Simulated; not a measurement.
# Cu: relaxing cell and atoms and elastic constants

The task, for Cu: 2 runs in a chain (relaxing cell and atoms and elastic constants).

Program: an electronic-structure code. Level of theory: DFT PBE, scalar-relativistic, plane waves, PAW. These are calculated values, not measurements.

**The experiment to reproduce.**

“Multiple origins of extra electron diffractions in fcc metals”, 2023, arxiv:2311.10326 quotes, for a bulk crystal of Cu at 300 K: lattice constant a 3.615 Å.

How close the calculation comes is told below.

## Step 1: The system as given

The structure is cubic, space group Fm-3m (No. 225). Conventional cell: a = 3.610 Å, b = 3.610 Å, c = 3.610 Å, α = 90.00°, β = 90.00°, γ = 90.00°. Cu (site symmetry m-3m) has 12 Cu at 2.55 Å as nearest neighbours.

Structure file:

```cif
data_structure
_symmetry_space_group_name_H-M 'Fm-3m'
_symmetry_Int_Tables_number 225
_cell_length_a 3.6100
_cell_length_b 3.6100
_cell_length_c 3.6100
_cell_angle_alpha 90.000
_cell_angle_beta 90.000
_cell_angle_gamma 90.000
_cell_volume 47.05
loop_
_atom_site_label
_atom_site_type_symbol
_atom_site_symmetry_multiplicity
_atom_site_Wyckoff_symbol
_atom_site_fract_x
_atom_site_fract_y
_atom_site_fract_z
_atom_site_occupancy
Cu1 Cu 4 a 0.00000 0.00000 0.00000 1
```

## Step 2: Relaxing cell and atoms: Cu, no spin

input.yaml

```yaml
crystal:
  lattice:
    - [7.22, 0.0, 0.0]
    - [0.0, 7.22, 0.0]
    - [0.0, 0.0, 7.22]
  atoms:
    - { symbol: Cu, position: [0.5, 0.0, 0.0] }
    - { symbol: Cu, position: [0.75, 0.25, 0.0] }
    - { symbol: Cu, position: [0.75, 0.0, 0.25] }
    - { symbol: Cu, position: [0.0, 0.0, 0.0] }
    - { symbol: Cu, position: [0.25, 0.25, 0.0] }
    - { symbol: Cu, position: [0.5, 0.5, 0.0] }
    - { symbol: Cu, position: [0.75, 0.75, 0.0] }
    - { symbol: Cu, position: [0.25, 0.0, 0.25] }
    - { symbol: Cu, position: [0.5, 0.25, 0.25] }
    - { symbol: Cu, position: [0.75, 0.5, 0.25] }
    - { symbol: Cu, position: [0.5, 0.0, 0.5] }
    - { symbol: Cu, position: [0.75, 0.25, 0.5] }
    - { symbol: Cu, position: [0.75, 0.0, 0.75] }
    - { symbol: Cu, position: [0.0, 0.5, 0.0] }
    - { symbol: Cu, position: [0.25, 0.75, 0.0] }
    - { symbol: Cu, position: [0.0, 0.25, 0.25] }
    - { symbol: Cu, position: [0.25, 0.5, 0.25] }
    - { symbol: Cu, position: [0.5, 0.75, 0.25] }
    - { symbol: Cu, position: [0.0, 0.0, 0.5] }
    - { symbol: Cu, position: [0.25, 0.25, 0.5] }
    - { symbol: Cu, position: [0.5, 0.5, 0.5] }
    - { symbol: Cu, position: [0.75, 0.75, 0.5] }
    - { symbol: Cu, position: [0.25, 0.0, 0.75] }
    - { symbol: Cu, position: [0.5, 0.25, 0.75] }
    - { symbol: Cu, position: [0.75, 0.5, 0.75] }
    - { symbol: Cu, position: [0.0, 0.75, 0.25] }
    - { symbol: Cu, position: [0.0, 0.5, 0.5] }
    - { symbol: Cu, position: [0.25, 0.75, 0.5] }
    - { symbol: Cu, position: [0.0, 0.25, 0.75] }
    - { symbol: Cu, position: [0.25, 0.5, 0.75] }
    - { symbol: Cu, position: [0.5, 0.75, 0.75] }
    - { symbol: Cu, position: [0.0, 0.75, 0.75] }
scf:
  occupations: { method: gaussian, width: 0.1 }
output:
  forces: true
  stress: true
  eigenvalues: true
  write_density: true
  write_potential: true
  elf: true
  volumetric_format: npy
kpoints:
  mp_grid: { grid: [8, 8, 8] }
hamiltonian:
  xc: pbe
relax:
  f_tol: 0.003
  max_steps: 60
  cell: { stress_tol: 0.02 }
```

Command:

```
$ dft run input.yaml --threads 8 --pin off --max-ram 16384MiB --backend cpu --events-out ev --progress --plain --runs-dir out
```

Standard output:

```text
Warning: RAYON_NUM_THREADS=8 ignored (pool sized by the plan → 8); use --threads N
Engine: dft, x86_64-unknown-linux-gnu
Pseudopotentials: kind: paw
Pseudopotential: Cu, paw, valence charge 19, recommended cutoff 420 eV (normal), Cu.paw
Functional definition: PBE
  parameter kappa = 0.804
  parameter beta = 0.06672455060314922
  exchange = pbe_x(kappa = kappa, mu = beta*pi^2/3)
  correlation = pbe_c(beta = beta)
Crystal: 32 atoms, lattice volume = 376.367 Å³
Basis set: ecut = 420 eV, 7249 PW (Γ), exchange–correlation on 100×100×100 points (8 copies of the dense FFT grid, shifted against one another)
Bands: 365, of which v1, the nominal top of the filled ones, is band 304 counted from 1 (303 counted from 0)
Symmetry: 1536 space group operations
Space group: Fm-3m (ITA 225), of the structure as read, at distance tolerance 7.2e-5 Å
k-points: 35 of 512
Non-local potential: Cu, projectors of the file, l = 0: 3, l = 1: 2, l = 2: 3, l = 3: 1
PAW form: soft (Blöchl's): semilocal exchange-correlation on the pseudo side does not see the compensation charge
PAW one-centre angular grid: Cu, 590 points (default); XC on 64 Gauss nodes
Initial density: superposition of atomic densities (neutral atoms: chi_scale 0, normalization atom), corrected by the library's trained network
Initial wavefunctions: pseudopotential atomic-orbital guess
Functional: x = pbe(κ = 0.804, μ = 0.2195149727645171), c = pbe(β = 0.06672455060314922)
SCF iter   1: F=—  HF=-212005.557725 eV  |F-HF|=—  |Δ(HF+E_count)|=         —  Δρ=8.63e-4  dr2=1.04e-3  ethr=1.77e-3  ⟨swp⟩=4.9  Hψ=41077  notcnv=0  defer=655
preconditioner: auto → Kerker (q_TF=auto, 2.955 Å⁻¹)  [metal: Δε(μ)=0.048 eV  Ē_g=10.139 eV  σ=0.100 eV  W_gap=0.26  n_scr=170 (ndim 8)  ℏωp=35.9 eV  f_vac=0.000  D(μ)=8.88/eV (n_scr^D=56)]
SCF iter   2: F=—  HF=-212005.560579 eV  |F-HF|=—  |Δ(HF+E_count)|=   2.85e-3  Δρ=4.60e-4  dr2=2.88e-4  ethr=1.71e-7  ⟨swp⟩=3.2  Hψ=30886  notcnv=0  defer=979
SCF iter   3: F=—  HF=-212005.561630 eV  |F-HF|=—  |Δ(HF+E_count)|=   1.05e-3  Δρ=1.17e-4  dr2=3.56e-5  ethr=4.74e-8  ⟨swp⟩=2.0  Hψ=16978  notcnv=0  defer=979
SCF iter   4: F=—  HF=-212005.559883 eV  |F-HF|=—  |Δ(HF+E_count)|=   1.75e-3  Δρ=4.40e-5  dr2=3.46e-6  ethr=5.86e-9  ⟨swp⟩=2.1  Hψ=17881  notcnv=0  defer=979
SCF iter   5: F=—  HF=-212005.559884 eV  |F-HF|=—  |Δ(HF+E_count)|=   3.14e-7  Δρ=1.16e-5  dr2=3.44e-7  ethr=5.70e-10  ⟨swp⟩=2.2  Hψ=18135  notcnv=0  defer=979
SCF iter   6: F=-212005.559884 eV  HF=-212005.559884 eV  |F-HF|=1.99e-8  |Δ(HF+E_count)|=   6.34e-8  Δρ=3.55e-6  dr2=2.64e-8  ethr=1.64e-11  ⟨swp⟩=12.4  Hψ=91321  notcnv=0
SCF 1 converged in 6 iterations: F = -212005.559884 eV  dr2 = 2.64e-8
relax step   1: F+E_penalty+E_count = -212005.55988356 eV  Δ(F+E_penalty+E_count) = +0.000e0 eV  max|allowed force component| = 1.532e-28 eV/Å  Δτ_max = 0.0000 Å  P = +2.381 GPa  Ω = 376.367 Å³  (6 SCF iters, dr2 threshold 1.00e-7 eV, accepted)
[... 14 lines left out ...]
relax step   2: F+E_penalty+E_count = -212005.59228054 eV  Δ(F+E_penalty+E_count) = -3.240e-2 eV  max|allowed force component| = 3.188e-28 eV/Å  Δτ_max = 0.0000 Å  P = +1.120 GPa  Ω = 379.575 Å³  energy of the carried Pulay correction = -2.540e-3 eV  (6 SCF iters, dr2 threshold 3.20e-6 eV, accepted)
[... 12 lines left out ...]
relax step   3: F+E_penalty+E_count = -212005.60036188 eV  Δ(F+E_penalty+E_count) = -8.081e-3 eV  max|allowed force component| = 5.567e-28 eV/Å  Δτ_max = 0.0000 Å  P = +0.035 GPa  Ω = 382.468 Å³  energy of the carried Pulay correction = -4.814e-3 eV  (6 SCF iters, dr2 threshold 3.13e-6 eV, accepted)
[... 11 lines left out ...]
relax step   4: F+E_penalty+E_count = -212005.60029810 eV  Δ(F+E_penalty+E_count) = +6.378e-5 eV  max|allowed force component| = 5.404e-28 eV/Å  Δτ_max = 0.0000 Å  P = +0.000 GPa  Ω = 382.563 Å³  energy of the carried Pulay correction = -4.888e-3 eV  (6 SCF iters, dr2 threshold 3.13e-9 eV, accepted)
[... 9 lines left out ...]
relax step   5: F+E_penalty+E_count = -212005.60474701 eV  Δ(F+E_penalty+E_count) = -4.449e-3 eV  max|allowed force component| = 3.175e-28 eV/Å  Δτ_max = 0.0000 Å  P = -0.019 GPa  Ω = 382.563 Å³  stress off target by 1.91e-2 GPa  SCF on the basis re-selected at this cell (its energy is not comparable with the rows above)  (6 SCF iters)
basis re-selected at this cell: Δ(F+E_penalty+E_count) = -4.449e-3 eV, ΔP = -0.020 GPa vs the last step (what re-selecting the basis moved, of the pressure what is left beyond the Pulay correction that the steps carried, after the strain that the cell walked since its last selection, with what the two solves' SCF thresholds leave and, on support functions, any second-order correction that the steps lacked; it is no measure of the basis error at this ecutwfc). This SCF's stress stands 1.91e-2 GPa from its target on what of the cell is left free (relax.cell.stress_tol is 2.00e-2 GPa) and its largest allowed force component is 3.18e-28 eV/Å (relax.f_tol is 3.00e-3 eV/Å): within both
SCF converged after 6 iterations
Free energy (F): -212005.604747 eV
Harris-Foulkes:  -212005.604747 eV  (|F-HF|=5.82e-10)
Internal energy: -212005.559680 eV  (E = F + TS)
E sigma→0 (E₀):  -212005.582213 eV
Entropy (-TS):   -0.045067 eV (-1.408 meV/atom)
Fermi energy:    16.542644 eV
--- Per-component energies (eV) ---
  E_band       = -11637.751810
  E_kinetic    = 9593.443710
  E_local      = -130327.226204  (includes V_loc(G=0)·N_el)
  E_nonlocal   = 12476.283517
  E_hartree    = 57389.059702
  E_xc         = -2863.519723
  E_vxc        = -3695.150656  (∫ρ·V_xc dr)
  E_paw        = -53214.380157  (= ΣΔE_a)
  E_vpaw       = -14463.232156  (= ΣTr[D̂ρ^β])
  E_aug_tail   = 0.007806  (compensation charges beyond the density's cutoff)
  E_ewald      = -105059.228331
  E_smearing   = -0.045067  (= −TS)
  E_closure    = 0.000000  (closes the sum)
  Σ components = -212005.604747   (vs F -212005.604747, Δ=0.00e0)
--- Forces (eV/Å), atoms counted from 1 ---
  atom   1  Cu     0.00000000     0.00000000    -0.00000000
  atom   2  Cu     0.00000000     0.00000000     0.00000000
  atom   3  Cu     0.00000000     0.00000000     0.00000000
  atom   4  Cu     0.00000000    -0.00000000    -0.00000000
  atom   5  Cu    -0.00000000     0.00000000     0.00000000
  atom   6  Cu     0.00000000     0.00000000    -0.00000000
  atom   7  Cu     0.00000000     0.00000000     0.00000000
  atom   8  Cu    -0.00000000     0.00000000     0.00000000
  atom   9  Cu     0.00000000    -0.00000000    -0.00000000
  atom  10  Cu     0.00000000     0.00000000     0.00000000
  atom  11  Cu     0.00000000    -0.00000000    -0.00000000
  atom  12  Cu     0.00000000     0.00000000     0.00000000
  atom  13  Cu     0.00000000     0.00000000    -0.00000000
  atom  14  Cu    -0.00000000    -0.00000000    -0.00000000
  atom  15  Cu    -0.00000000     0.00000000     0.00000000
  atom  16  Cu    -0.00000000    -0.00000000    -0.00000000
  atom  17  Cu    -0.00000000     0.00000000     0.00000000
  atom  18  Cu     0.00000000    -0.00000000    -0.00000000
  atom  19  Cu    -0.00000000    -0.00000000    -0.00000000
  atom  20  Cu    -0.00000000    -0.00000000     0.00000000
  atom  21  Cu     0.00000000     0.00000000    -0.00000000
  atom  22  Cu     0.00000000     0.00000000     0.00000000
  atom  23  Cu    -0.00000000     0.00000000     0.00000000
  atom  24  Cu     0.00000000    -0.00000000    -0.00000000
  atom  25  Cu     0.00000000     0.00000000     0.00000000
  atom  26  Cu    -0.00000000    -0.00000000    -0.00000000
  atom  27  Cu    -0.00000000    -0.00000000    -0.00000000
  atom  28  Cu    -0.00000000     0.00000000     0.00000000
  atom  29  Cu    -0.00000000    -0.00000000    -0.00000000
  atom  30  Cu    -0.00000000     0.00000000     0.00000000
  atom  31  Cu     0.00000000    -0.00000000    -0.00000000
  atom  32  Cu     0.00000000    -0.00000000    -0.00000000
  max |Σ_I F_I| component: 7.95e-28 eV/Å
--- Stress (GPa, compression-positive) ---
       -0.019060      -0.000000      -0.000000
       -0.000000      -0.019060      -0.000000
       -0.000000      -0.000000      -0.019060
  P = ⅓ Tr σ = -0.0191 GPa (-0.191 kbar)
--- Band table (eV; the first three rows and the last of 35) ---
  k-point 0: bands = ["-96.0399", "-96.0313", "-96.0313", "-96.0313", "-96.0313", "-96.0313", "-96.0313", "-96.0270", "-96.0270", "-96.0270", "-96.0270", "-96.0270", "-96.0270", "-96.0270", "-96.0270", "-96.0270", "-96.0270", "-96.0270", "-96.0270", "-96.0270", "-96.0270", "-96.0270", "-96.0270", "-96.0227", "-96.0227", "-96.0227", "-96.0227", "-96.0227", "-96.0227", "-96.0227", "-96.0227", "-96.0227", "-53.4570", "-53.4570", "-53.4570", "-53.4570", "-53.4521", "-53.4521", "-53.4521", "-53.4282", "-53.4282", "-53.4282", "-53.4282", "-53.4282", "-53.4282", "-53.4282", "-53.4282", "-53.4282", "-53.4282", "-53.4282", "-53.4282", "-53.4230", "-53.4230", "-53.4230", "-53.4230", "-53.4230", "-53.4230", "-53.4230", "-53.4230", "-53.4230", "-53.4230", "-53.4230", "-53.4230", "-53.4040", "-53.4040", "-53.4040", "-53.4040", "-53.4040", "-53.4040", "-53.3987", "-53.3987", "-53.3987", "-53.3987", "-53.3987", "-53.3987", "-53.3987", "-53.3987", "-53.3987", "-53.3987", "-53.3987", "-53.3987", "-53.3945", "-53.3945", "-53.3945", "-53.3945", "-53.3945", "-53.3945", "-53.3940", "-53.3940", "-53.3940", "-53.3940", "-53.3940", "-53.3940", "-53.3743", "-53.3743", "-53.3743", "-53.3743", "-53.3743", "-53.3743", "-53.3743", "-53.3743", "-53.3743", "-53.3743", "-53.3743", "-53.3743", "-53.3702", "-53.3702", "-53.3702", "-53.3702", "-53.3702", "-53.3702", "-53.3702", "-53.3702", "-53.3702", "-53.3702", "-53.3702", "-53.3702", "-53.3702", "-53.3702", "-53.3702", "-53.3702", "-53.3702", "-53.3702", "-53.3702", "-53.3702", "-53.3547", "-53.3547", "-53.3547", "7.1897", "9.9393", "9.9393", "9.9393", "9.9393", "9.9393", "9.9393", "11.4861", "11.4861", "11.4861", "11.4861", "11.6976", "11.6976", "11.6976", "11.8385", "11.8385", "11.8385", "11.8385", "11.8385", "11.8385", "11.8385", "11.8385", "11.8385", "11.8385", "11.8385", "11.8385", "12.1582", "12.1582", "12.1582", "12.4334", "12.4334", "12.4334", "12.4334", "12.4334", "12.4334", "12.8303", "12.8303", "12.8303", "12.8303", "12.8303", "12.8303", "13.0333", "13.0333", "13.0333", "13.0333", "13.0333", "13.0333", "13.0333", "13.0333", "13.0333", "13.0333", "13.0333", "13.0333", "13.0388", "13.0388", "13.0388", "13.0388", "13.0388", "13.0388", "13.0388", "13.0388", "13.0388", "13.0388", "13.0388", "13.0388", "13.2452", "13.2452", "13.2452", "13.2452", "13.2452", "13.2452", "13.2452", "13.2452", "13.2452", "13.2452", "13.2452", "13.2452", "13.5084", "13.5084", "13.5084", "13.5084", "13.5084", "13.5084", "13.5084", "13.5084", "13.5413", "13.5413", "13.5413", "13.8982", "13.8982", "13.8982", "13.8982", "13.8982", "13.8982", "14.0359", "14.0359", "14.0359", "14.0359", "14.0359", "14.0359", "14.0359", "14.0359", "14.0359", "14.0359", "14.0359", "14.0359", "14.1978", "14.1978", "14.1978", "14.1978", "14.1978", "14.1978", "14.1978", "14.1978", "14.1978", "14.1978", "14.1978", "14.1978", "14.3166", "14.3166", "14.3166", "14.3166", "14.3166", "14.3166", "14.3583", "14.3583", "14.3583", "14.3583", "14.3583", "14.3583", "14.3583", "14.3583", "14.3583", "14.3583", "14.3583", "14.3583", "14.3589", "14.3589", "14.6294", "14.6294", "14.6294", "14.6294", "14.6294", "14.6294", "14.9059", "14.9059", "14.9059", "14.9241", "14.9241", "14.9241", "14.9241", "14.9241", "14.9241", "14.9241", "14.9241", "15.0663", "15.0663", "15.0663", "15.0663", "15.0663", "15.0663", "15.0671", "15.0671", "15.0671", "15.0671", "15.0671", "15.0671", "15.4924", "15.4924", "15.4924", "15.4924", "16.2122", "16.2122", "16.2122", "16.2122", "16.2122", "16.2122", "16.2122", "16.2122", "16.2122", "16.2122", "16.2122", "16.2122", "17.9638", "17.9638", "17.9638", "20.1990", "20.1990", "20.1990", "20.1990", "22.6399", "22.6399", "22.6399", "22.6399", "22.6399", "22.6399", "22.6399", "22.6399", "22.6399", "22.6399", "22.6399", "22.6399", "23.5267", "23.5267", "23.5267", "24.7489", "24.7489", "24.7489", "24.7489", "24.7489", "24.7489", "25.1439", "25.1439", "25.1439", "25.1439", "25.1439", "25.1439", "26.1167", "26.1167", "26.1167", "26.1167", "26.1167", "26.1167", "26.1167", "26.1167", "26.1167", "26.1167", "26.1167", "26.1167", "27.2786", "27.2786", "27.2786", "27.2786", "27.2786", "27.2786", "27.2786", "27.2786"]
[... 3 lines left out ...]
--- Relaxed structure (4 steps of the walk, 4 accepted, 1 SCFs on fresh bases) ---
  F+E_penalty+E_count = -212005.60474701 eV   max|allowed force component| = 3.175e-28 eV/Å   (the final SCF, on the basis selected at the relaxed cell)
  cell:  # Å, volume = 382.5632 Å³
    - [7.259405378411721, -5.7880714904168994e-33, -8.009160229666607e-33]
    - [-6.044862149668529e-33, 7.259405378411721, -5.140828627596143e-35]
    - [-8.009160229666607e-33, -5.140828627596143e-35, 7.259405378411721]
  atoms:
    - { symbol: Cu, position: [0.5, 1.927680486678271e-36, -2.722197444001198e-36] }
    - { symbol: Cu, position: [0.75, 0.25, 9.594986206183764e-37] }
    - { symbol: Cu, position: [0.75, -1.1288219066061875e-36, 0.25] }
    - { symbol: Cu, position: [4.567387099044064e-36, -3.629596592001357e-36, -8.466164299720659e-37] }
    - { symbol: Cu, position: [0.25, 0.25, -2.5137995535595243e-36] }
    - { symbol: Cu, position: [0.5, 0.5, 1.5152263284309665e-36] }
    - { symbol: Cu, position: [0.75, 0.75, -8.249083162689851e-38] }
    - { symbol: Cu, position: [0.25, -8.075418254952708e-36, 0.25] }
    - { symbol: Cu, position: [0.5, 0.25, 0.25] }
    - { symbol: Cu, position: [0.75, 0.5, 0.25] }
    - { symbol: Cu, position: [0.5, 1.9276804866600575e-36, 0.5] }
    - { symbol: Cu, position: [0.75, 0.25, 0.5] }
    - { symbol: Cu, position: [0.75, 1.0940889248419186e-36, 0.75] }
    - { symbol: Cu, position: [2.3444762675942052e-36, 0.5, 8.205666936308324e-37] }
    - { symbol: Cu, position: [0.25, 0.75, -8.249083165888616e-38] }
    - { symbol: Cu, position: [-1.5629841783926301e-37, 0.25, 0.25] }
    - { symbol: Cu, position: [0.25, 0.5, 0.25] }
    - { symbol: Cu, position: [0.5, 0.75, 0.25] }
    - { symbol: Cu, position: [2.3462129166538568e-35, -1.4066857605428725e-36, 0.5] }
    - { symbol: Cu, position: [0.25, 0.25, 0.5] }
    - { symbol: Cu, position: [0.5, 0.5, 0.5] }
    - { symbol: Cu, position: [0.75, 0.75, 0.5] }
    - { symbol: Cu, position: [0.25, -4.7410520077287216e-36, 0.75] }
    - { symbol: Cu, position: [0.5, 0.25, 0.75] }
    - { symbol: Cu, position: [0.75, 0.5, 0.75] }
    - { symbol: Cu, position: [2.0405626773287763e-35, 0.75, 0.25] }
    - { symbol: Cu, position: [1.7887485597256795e-36, 0.5, 0.5] }
    - { symbol: Cu, position: [0.25, 0.75, 0.5] }
    - { symbol: Cu, position: [-1.5716674238139979e-35, 0.25, 0.75] }
    - { symbol: Cu, position: [0.25, 0.5, 0.75] }
    - { symbol: Cu, position: [0.5, 0.75, 0.75] }
    - { symbol: Cu, position: [2.2072809896887952e-35, 0.75, 0.75] }
```

Wall time 1.8 min (8 threads of AMD EPYC 9R45 (Zen 5), shared host); peak memory 7 GiB.

Relaxation path:

```
step  E - E(step 1) (eV/cell)  largest force component (eV/Å)  pressure (GPa)  volume (Å³)
   1                   0.0000                          0.0000            2.38       376.37
   2                  -0.0324                          0.0000            1.12       379.57
   3                  -0.0405                          0.0000            0.04       382.47
   4                  -0.0404                          0.0000            0.00       382.56
   5                  -0.0449                          0.0000           -0.02       382.56
```

Step 1 is the start. Step 5 repeats the geometry before it on a plane-wave basis chosen anew for that cell, so its energy need not be comparable with the rows above.

|  | before | after | change |
| --- | --- | --- | --- |
| a (Å) | 7.220 | 7.259 | +0.5 % |
| b (Å) | 7.220 | 7.259 | +0.5 % |
| c (Å) | 7.220 | 7.259 | +0.5 % |
| volume (Å³/atom) | 11.76 | 11.96 | +1.6 % |
| shortest distance (Å) | 2.553 | 2.567 | +0.5 % |
| space group (0.01 Å) | Fm-3m | Fm-3m | same |

The run keeps the 1536 symmetry operations of the start, so it could not have lowered the symmetry.

Density in a lattice plane of the grid's cell (edges 7.26 and 7.26 Å, at 0.000 of the third edge), which holds Cu.

Ten even steps from '0' (0.09 e/Å³) to '9' (70.06 e/Å³):
```
310000000001210000000001
000000000000000000000000
000000000000000000000000
000001310000000001310000
000004840000000004840000
000001210000000001210000
000000000000000000000000
000000000000000000000000
310000000001310000000001
940000000003830000000004
310000000001310000000001
000000000000000000000000
000000000000000000000000
000001210000000001210000
000004840000000004840000
000001310000000001310000
000000000000000000000000
000000000000000000000000
310000000001210000000001
940000000004940000000004
```
Columns run along the first of these edges and rows up along the second, over one cell in 24 and 20 even steps from the bottom left corner. Atoms in the plane (fractional): Cu at (0.50, 1.00), Cu at (0.75, 0.25), Cu at (0.00, 1.00), Cu at (0.25, 0.25), Cu at (0.50, 0.50), Cu at (0.75, 0.75), Cu at (0.00, 0.50), Cu at (0.25, 0.75).

ELF in the same plane.

Ten even steps from '0' (0.16) to '9' (0.92):
```
530000010003530001000003
000000000000000000000000
000000000000000000000000
000003530000000003530000
100016961000100016961000
000003530000000003530000
000000000000000000000000
000000000000000000000000
530000000003530000000003
961000100016961000100016
530000000003530000000003
000000000000000000000000
000000000000000000000000
000003530000000003530000
100016961000100016961000
000003530000000003530000
000000000000000000000000
000000000000000000000000
530000010003530001000003
961000100017971000100016
```
Columns run along the first of these edges and rows up along the second, over one cell in 24 and 20 even steps from the bottom left corner. Atoms in the plane (fractional): Cu at (0.50, 1.00), Cu at (0.75, 0.25), Cu at (0.00, 1.00), Cu at (0.25, 0.25), Cu at (0.50, 0.50), Cu at (0.75, 0.75), Cu at (0.00, 0.50), Cu at (0.25, 0.75).

Both are smooth fields of the valence electrons: close to the nuclei they are not physical.

[end of part 1 of 2]
